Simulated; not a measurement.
# Two states of Cr₂SiO₄

```
Cr Si O
1.0
     0.00000    5.58370    4.79581
     2.85059    0.00000    4.79581
     2.85059    5.58370    0.00000
Cr Si O
4 2 8
Direct
  0.48160 0.48160 0.76840
  0.76840 0.76840 0.48160
  0.51840 0.51840 0.23160
  0.23160 0.23160 0.51840
  0.12500 0.12500 0.12500
  0.87500 0.87500 0.87500
  0.32290 0.14010 0.77470
  0.14010 0.32290 0.26230
  0.26230 0.77470 0.14010
  0.77470 0.26230 0.32290
  0.67710 0.85990 0.22530
  0.85990 0.67710 0.73770
  0.73770 0.22530 0.85990
  0.22530 0.73770 0.67710
```

The numbers come from plane-wave PAW DFT: PBE, with U = 1.85 eV and J = 0.87 eV on Cr d (atomic projectors), 420 eV, 4×4×4 (shifted by 0, 0.5, 0.5 steps) k points, cold occupations (width 0.1818 eV). Nothing was relaxed.

State A: Cr1 down, Cr2 up, Cr3 up, Cr4 down (collinear spin). State B: Cr1 up, Cr2 down, Cr3 up, Cr4 down (collinear spin).

**Question.** Compare the two self-consistent states.

**Answer.** State A is lower by 2.0 meV an atom at zero smearing.

| state | free energy (meV/atom) | largest moment in a small sphere (μB) | net moment (μB/cell) | gap on mesh (eV) | pressure (GPa) | largest force (eV/Å) |
| --- | --- | --- | --- | --- | --- | --- |
| A | 0.0 | 2.87 | 0.00 | 1.98 | 3.7 | 0.29 |
| B | 2.0 | 2.87 | 0.00 | 1.89 | 3.9 | 0.28 |

Origin: a database entry at a rescaled volume. Caveats: wide smearing; an odd or shifted mesh can miss the band edges, so this level's true gap may be smaller.

Time and hardware: of two timed runs behind this (inputs of 14 atoms), the shorter took 1.8 min of wall time and the longer 2.7 min, on 2 threads (processor not recorded). The program was a development build.
